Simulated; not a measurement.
**Energy landscape near a TiAu structure**

Computed with an electronic-structure code, DFT PBE, scalar-relativistic, plane waves, PAW.

Cutoff 420 eV; k points 12×12×8 on the computed 4-atom cell (Γ-centred); Gaussian smearing, width 0.10 eV; no spin polarisation.

Reference cell:

```
Ti Au
1.0
     3.32226    0.00000    0.00000
     0.00000    3.32226    0.00000
     0.00000    0.00000    6.10292
Ti Au
2 2
Direct
  0.00000 0.50000 0.86450
  0.50000 0.00000 0.13550
  0.00000 0.50000 0.36034
  0.50000 0.00000 0.63966
```

Each variant moves atoms of this cell by the vectors given, if any (Å), and then applies a symmetric strain (tensor components, Cartesian axes). The reference cell isn't relaxed at this level. Energies are per atom at zero smearing, counted from the lowest variant. Pressure is positive in compression.

1. strain (xx yy zz yz xz xy, %) 4.12 4.12 5.62 0.00 0.00 0.00; moves: Ti1 (0.000, 0.000, -0.120); Ti2 (0.000, 0.000, 0.120); Au3 (0.000, 0.000, -0.074); Au4 (0.000, 0.000, 0.074)
2. strain (xx yy zz yz xz xy, %) 5.12 5.12 3.62 0.00 0.00 0.00; moves: Ti1 (0.000, 0.000, -0.029); Ti2 (0.000, 0.000, 0.029); Au3 (0.000, 0.000, 0.031); Au4 (0.000, 0.000, -0.031)
3. strain (xx yy zz yz xz xy, %) 3.97 3.97 -5.03 0.00 0.00 0.00; moves: Ti1 (0.000, 0.000, 0.208); Ti2 (0.000, 0.000, -0.208); Au3 (0.000, 0.000, -0.042); Au4 (0.000, 0.000, 0.042)
4. strain (xx yy zz yz xz xy, %) 1.19 1.19 -1.81 0.00 0.00 0.00; moves: Ti1 (0.000, 0.000, -0.028); Ti2 (0.000, 0.000, -0.028); Au3 (0.000, 0.000, 0.043); Au4 (0.000, 0.000, 0.013)

| variant | ΔE (meV/atom) | P (GPa) | largest force (eV/Å) | gap on mesh (eV) | space group |
| --- | --- | --- | --- | --- | --- |
| 1 | 128.1 | -10.22 | 1.11 | 0 | P4/nmm |
| 2 | 90.5 | -12.59 | 0.35 | 0 | P4/nmm |
| 3 | ? | ? | ? | ? | ? |
| 4 | 0.0 | 2.05 | 0.47 | 0 | P4mm |

Give the withheld rows.

```csv
variant,ΔE (meV/atom),P (GPa),largest force (eV/Å),gap on mesh (eV),space group
3,185.2,2.33,2.80,0,P4/nmm
```

Spin-orbit coupling is left out, which matters for the bands of heavy elements.

Timing: 4 timed runs behind this (PBE single point; inputs of 4 atoms) took 12 to 21 s of wall time each, on one thread (processor not recorded). The program was a development build.
